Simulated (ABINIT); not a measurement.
Crystal: TlCl.

```
Tl Cl
1.0
     3.83400    0.00000    0.00000
     0.00000    3.83400    0.00000
     0.00000    0.00000    3.83400
Tl Cl
1 1
Direct
  0.00000 0.00000 0.00000
  0.50000 0.50000 0.50000
```

Base run:

- Program: ABINIT 10.8.3 (patched build)
- Functional: PBE
- Potentials or basis: PseudoDojo NC SR PBE v0.4.1 standard
- Cutoff: 707 eV
- k mesh: 5 × 5 × 5
- Occupations: fermi-dirac, width 0.05 eV
- Spin: no spin polarisation

Its results: band gap on the k mesh 2.91 eV, direct; pressure 1.0 GPa.

Task: The run is repeated on the same cell with these changes: functional from PBE to LDA; potentials or basis from PseudoDojo NC SR PBE v0.4.1 standard to PseudoDojo NC SR LDA v0.4 stringent; cutoff from 707 eV to 925 eV; valence electrons from 20 to 28. What comes out?

Result: Band gap on the k mesh 2.74 eV, direct; pressure -4.0 GPa.

Caveats: spin-orbit coupling is left out, which as a rule narrows the gap of such compounds by several tenths of an eV; an odd mesh through Γ misses points on the zone boundary, where band edges often lie.

Wall times with 2 atoms in the input: PBE single point, 11 s on one thread of Arm Neoverse V1; LDA single point, 18 s on one thread of Intel Xeon at 2.7 GHz. Launch command: `abinit run.abi > log 2>&1`. Each time covers all that its run computed. The hosts were shared with other jobs, which can slow a run.
